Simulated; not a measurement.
MgAu:

```
Au Mg
1.0
     3.25900    0.00000    0.00000
     0.00000    3.25900    0.00000
     0.00000    0.00000    3.25900
Au Mg
1 1
Direct
  0.00000 0.00000 0.00000
  0.50000 0.50000 0.50000
```

| Item | Value |
| --- | --- |
| Program | unnamed code |
| Task | relaxation of cell and atoms |
| Functional | PBE |
| Potentials or basis | built-in PAW |
| Cutoff | 420 eV (not typed: the program's choice for these potentials) |
| k mesh | 8 × 8 × 8 |
| Occupations | fermi-dirac, width 0.05 eV |
| Spin | no spin polarisation |

At the start: volume 17.31 Å³/atom.

**Question.** Where does the relaxation end?

**Answer.** It ends after 5 steps and the volume is 18.13 Å³/atom (+4.8 %); space group Pm-3m (No. 221, to 0.05 Å).

Step by step:
```tsv
step	energy change (eV)	largest force (eV/Å)	volume (Å³)
1	0.0000	0.0000	34.61
2	-0.0129	0.0000	37.32
3	-0.0202	0.0000	36.36
4	-0.0203	0.0000	36.26
5	-0.0206	0.0000	36.26
```

Final structure:
```yaml
crystal:
  lattice:
    - [3.30998, 0.00000, 0.00000]
    - [0.00000, 3.30998, 0.00000]
    - [0.00000, 0.00000, 3.30998]
  atoms:
    - { symbol: Au, position: [0.00000, 0.00000, 0.00000] }
    - { symbol: Mg, position: [0.50000, 0.50000, 0.50000] }
```

Caveat: the plane-wave basis is chosen anew once the cell has moved, so the energies of steps on either side of that aren't comparable.

Run time: the PBE cell relaxation behind this (2 atoms in its input) took 4.4 s of wall time on 2 threads of Arm Neoverse V1, with a peak memory of 0.3 GiB. The command was `dft run input.yaml --threads 2 --pin off --max-ram 5632MiB --backend cpu --events-out ev --progress --plain --runs-dir out`. The host was shared, so the time is rough. The program was a development build.
